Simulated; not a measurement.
Calculated ¹⁷O nuclear quadrupole resonance for SnO2

Cell: a Materials Project structure (computed, not necessarily an observed phase), atoms as given.

Space group Pbcn (No. 60); a = 4.7351, b = 5.7509, c = 5.2471 Å.

```csv
site,Wyckoff,site symmetry,x,y,z
Sn,4c,.2.,0.5000,0.6654,0.7500
O,8d,1,0.7303,0.6071,0.0786
```

One atom of each set is listed.

Level of theory: DFT, r2SCAN, plane waves and PAW (field gradients read without the response of the frozen cores, which leaves them typically 4 to 6 % off), scalar-relativistic, 500 eV cutoff, Γ-centred 5×4×5 k-points, Fermi–Dirac smearing 0.02 eV.

¹⁷O: I = 5/2, Q = -25.58 mb (year-2017 value). Static lattice, zero field.

**Question.** At which frequencies do the ¹⁷O NQR lines lie?

**Answer.** For I = 5/2 and η = 0 the lines are 3|C_Q|/20 and twice that; η pulls their ratio below 2.

```
site  atoms  V_zz (10²¹ V/m²)  C_Q (MHz)     η  line frequencies (MHz)
   O      8            -10.63       6.57  0.41              1.15, 1.91
```

At O V_zz stands upright on the plane through its three neighbours (within 2°).

Without spin–orbit coupling (the program notes it for Sn) the gradients can shift by some per cent, and by up to a factor of two, as the program warns.

Hardware: 1 thread of Intel Xeon Platinum 8488C (Sapphire Rapids) (x86_64; 16 cores open to the job, memory cap 3.0 GiB, no GPU), a shared host with a load of 0.2 a core. Wall time 28 s, CPU time 28 s, peak memory 0.79 GiB.
